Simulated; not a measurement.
The following input was run with an electronic-structure code.

```yaml
crystal:
  lattice:
    - [1.5946219048, 0.9206553859, 5.8542832597]
    - [-1.5946219048, 0.9206553859, 5.8542832597]
    - [0.0, -1.841310772, 5.8542832597]
  atoms:
    - { symbol: Mg, position: [0.2223958932, 0.2223958932, 0.2223958932] }
    - { symbol: Mg, position: [0.7800080664, 0.7800080664, 0.7800080664] }
    - { symbol: "N", position: [0.4986174263, 0.4986174263, 0.4986174263] }
    - { symbol: Cl, position: [-0.0010213859, -0.0010213859, -0.0010213859] }
basis:
  ecutwfc: 420
kpoints:
  mp_grid: { grid: [9, 9, 9] }
hamiltonian:
  xc: pbe
scf:
  occupations: { method: gaussian, width: 0.02 }
output:
  forces: true
  stress: true
  eigenvalues: true
```

Launched with
```bash
dft run input.yaml --threads 1 --pin off --max-ram 1331MiB --backend cpu --events-out ev --progress --plain --runs-dir out
```

Method: DFT PBE, scalar-relativistic, plane waves, PAW.

From the run's log, abridged (iterations and final results):

```
SCF iter   1: F=—  HF=-5315.424718 eV  |F-HF|=—  |Δ(HF+E_count)|=         —  Δρ=2.24e-3  dr2=5.87e-3  ethr=1.77e-3  ⟨swp⟩=6.2  Hψ=8235  notcnv=0
SCF iter   2: F=—  HF=-5315.421959 eV  |F-HF|=—  |Δ(HF+E_count)|=   2.76e-3  Δρ=7.48e-4  dr2=7.29e-4  ethr=1.83e-5  ⟨swp⟩=2.2  Hψ=3484  notcnv=0
SCF iter   3: F=—  HF=-5315.421636 eV  |F-HF|=—  |Δ(HF+E_count)|=   3.23e-4  Δρ=2.98e-4  dr2=7.41e-5  ethr=2.28e-6  ⟨swp⟩=2.1  Hψ=2597  notcnv=0
SCF iter   4: F=—  HF=-5315.421614 eV  |F-HF|=—  |Δ(HF+E_count)|=   2.15e-5  Δρ=1.36e-4  dr2=1.24e-5  ethr=2.32e-7  ⟨swp⟩=2.0  Hψ=2209  notcnv=0
SCF iter   5: F=—  HF=-5315.421612 eV  |F-HF|=—  |Δ(HF+E_count)|=   1.89e-6  Δρ=5.57e-5  dr2=6.71e-7  ethr=3.88e-8  ⟨swp⟩=2.0  Hψ=2207  notcnv=0
SCF iter   6: F=-5315.421613 eV  HF=-5315.421613 eV  |F-HF|=2.07e-8  |Δ(HF+E_count)|=   3.33e-7  Δρ=1.31e-5  dr2=4.10e-8  ethr=3.13e-10  ⟨swp⟩=5.1  Hψ=7431  notcnv=0
SCF 1 converged in 6 iterations: F = -5315.421613 eV  dr2 = 4.10e-8
SCF converged after 6 iterations
Free energy (F): -5315.421613 eV
Harris-Foulkes:  -5315.421613 eV  (|F-HF|=2.07e-8)
Internal energy: -5315.421613 eV  (E = F + TS)
E sigma→0 (E₀):  -5315.421613 eV
Fermi energy:    9.920385 eV
--- Per-component energies (eV) ---
  E_band       = -608.295974
  E_kinetic    = 452.782044
  E_local      = -3502.521171  (includes V_loc(G=0)·N_el)
  E_nonlocal   = 264.319869
  E_hartree    = 1262.869861
  E_xc         = -230.224265
  E_vxc        = -279.999766  (∫ρ·V_xc dr)
  E_paw        = -1369.848963  (= ΣΔE_a)
  E_vpaw       = -68.620005  (= ΣTr[D̂ρ^β])
  E_aug_tail   = 0.000186  (compensation charges beyond the density's cutoff)
  E_ewald      = -2192.799173
  E_smearing   =  0.000000  (= −TS)
--- Forces (eV/Å), atoms counted from 1 ---
  atom   1  Mg     0.00000000     0.00000000     0.85018802
  atom   2  Mg     0.00000000     0.00000000    -1.25584026
  atom   3  N      0.00000000     0.00000000     0.40206589
  atom   4  Cl     0.00000000     0.00000000     0.00364353
--- Stress (GPa, compression-positive) ---
       14.165795       0.000000       0.000000
        0.000000      14.165795       0.000000
        0.000000       0.000000       9.940570
  P = ⅓ Tr σ = 12.7574 GPa (127.574 kbar)
--- Band table (eV; the first three rows and the last of 85) ---
  k-point 0: bands = ["-65.6337", "-65.4433", "-32.4466", "-32.3537", "-32.3537", "-32.2507", "-32.1554", "-32.1554", "-8.2547", "-4.7112", "1.8642", "6.5223", "6.5223", "7.3781", "8.3814", "8.3814", "11.4593", "14.5353", "17.6561", "17.8354"]
  k-point 1: bands = ["-65.6334", "-65.4431", "-32.4455", "-32.3584", "-32.3547", "-32.2500", "-32.1587", "-32.1561", "-8.1390", "-4.6055", "2.0356", "5.8512", "6.3936", "7.3587", "7.6702", "8.2699", "12.0807", "15.1776", "16.9517", "17.6317"]
  k-point 2: bands = ["-65.6326", "-65.4425", "-32.4428", "-32.3700", "-32.3573", "-32.2486", "-32.1668", "-32.1580", "-7.8250", "-4.3181", "2.5146", "4.4590", "6.0910", "6.3118", "7.3202", "8.0074", "13.1589", "15.1422", "16.2035", "16.4481"]
  k-point 84: bands = ["-65.6334", "-65.4431", "-32.4452", "-32.3584", "-32.3547", "-32.2503", "-32.1587", "-32.1561", "-8.0951", "-4.7697", "2.9135", "5.3970", "6.2049", "6.4050", "7.7797", "8.2464", "14.3338", "14.6318", "15.8129", "16.9110"]
```

Self-consistency was reached.

Timing: the PBE single point behind this (4 atoms in its input) took 12 s on one thread (processor not recorded). The program was a development build.
